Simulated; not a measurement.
Crystal: YSi2.

```
Y Si
1.0
     3.85000    0.00000    0.00000
    -1.92500    3.33420    0.00000
     0.00000    0.00000    4.14000
Y Si
1 2
Cartesian
  0.0000 0.0000 0.0000
  1.9250 1.1114 2.0700
  0.0000 2.2228 2.0700
```

- Program: an electronic-structure code
- Task: relaxation of cell and atoms
- Functional: LDA
- Potentials or basis: built-in PAW
- Cutoff: 420 eV (not typed: the program's choice for these potentials)
- k mesh: 8 × 8 × 7
- Occupations: fermi-dirac, width 0.05 eV
- Spin: no spin polarisation

At the start: volume 17.71 Å³/atom.

Q: How do energy, volume and symmetry change on relaxing?

A: It ends after 6 steps and the volume is 18.10 Å³/atom (+2.2 %); space group P6/mmm (No. 191, to 0.05 Å).

Step by step:
| step | energy change (eV) | largest force (eV/Å) | volume (Å³) |
| --- | --- | --- | --- |
| 1 | 0.0000 | 0.0000 | 53.14 |
| 2 | -0.1498 | 0.0000 | 52.87 |
| 3 | -0.1814 | 0.0000 | 54.13 |
| 4 | -0.1840 | 0.0000 | 54.14 |
| 5 | -0.1842 | 0.0000 | 54.30 |
| 6 | -0.1853 | 0.0000 | 54.30 |

Final structure:
```
Y Si
1.0
     4.03045    0.00000    0.00000
    -2.01523    3.49047    0.00000
     0.00000    0.00000    3.85967
Y Si
1 2
Direct
  0.00000 0.00000 0.00000
  0.66667 0.33333 0.50000
  0.33333 0.66667 0.50000
```

Caveat: the plane-wave basis is chosen anew once the cell has moved, so the energies of steps on either side of that aren't comparable; the PAW data sets come from PBE, with cores solved anew for the run's functional, which leaves a small shift of forces and pressure.

Run time: the LDA cell relaxation behind this (3 atoms in its input) took 6.7 s of wall time on 2 threads of Arm Neoverse V1, with a peak memory of 0.33 GiB. Launch command: `dft run input.yaml --threads 2 --pin off --max-ram 5632MiB --backend cpu --events-out ev --progress --plain --runs-dir out`. The host was shared with other jobs. The program was a development build.
